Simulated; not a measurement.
Runs of the program on Ga2O3. The typed cell holds 10 atoms: a = 5.194 Å, b = 5.408 Å, c = 5.506 Å, α = 56.08°, β = 53.68°, γ = 54.68°.

| task | level | cell | k mesh | cutoff (eV) | points for each segment of the path | gap on the mesh (eV) | pressure (GPa) | relaxed volume (Å³/atom) | largest force (eV/Å) |
| --- | --- | --- | --- | --- | --- | --- | --- | --- | --- |
| relaxation of cell and atoms | LDA | relaxed | 7 × 7 × 6 | 420 | - | (a) | 0.0 | (c) | - |
| band structure | r2SCAN | as given | 7 × 7 × 6 | 500 | 10 | 3.35 | 2.8 | - | 0.98 |
| single point | PBE | as given | 4 × 4 × 4 | 420 | - | (b) | 12.1 | - | 0.98 |
| relaxation of cell and atoms | PBEsol+D3(BJ) | relaxed | 7 × 7 × 6 | 420 | - | 2.85 | 0.0 | (d) | - |
| single point | PBE | as given | 7 × 7 × 6 | 250 | - | 2.46 | 16.7 | - | 1.68 |

Alike in all rows: potentials or basis built-in PAW; no spin polarisation; smearing fermi-dirac 0.05 eV.

Q: Estimate the missing entries.

A: (a) 3.04; (b) 2.69; (c) 9.41; (d) 9.57.

Caveats: odd divisions of the mesh miss points on the zone boundary, where band edges often lie, so the gap on the mesh can be too wide (some runs); the PAW data sets come from PBE, with cores solved anew for the run's functional, which leaves a small shift of forces and pressure (some runs); the plane-wave basis is chosen anew once the cell has moved, so the energies of steps on either side of that aren't comparable (some runs); so large a pressure means that the cell lies far from this level's equilibrium, or that cutoff or potentials fall short (some runs); the pressure holds a Pulay correction of +139.5 GPa for the finite cutoff (some runs); forces of over 1 eV/Å show positions far from the minimum, so gaps and moduli don't describe the material at rest (some runs); the cutoff lies under the one recommended for these potentials (some runs).

A k mesh can miss the band edges, and the runs leave out spin-orbit coupling on Ga.

Wall time of the runs with 10 atoms in the input: PBE single point (2 runs), 11 to 24 s each; r2SCAN band structure, 2.2 min; LDA cell relaxation, 8.6 min; PBEsol+D3(BJ) cell relaxation, 8.9 min. They ran on 4 threads of AMD EPYC 7571. Launch command: `dft run input.yaml --threads 4 --pin off --max-ram 11264MiB --backend cpu --events-out ev --progress --plain --runs-dir out`. This isn't a like-for-like benchmark. The hosts were shared, so the times are rough. The program was a development build.
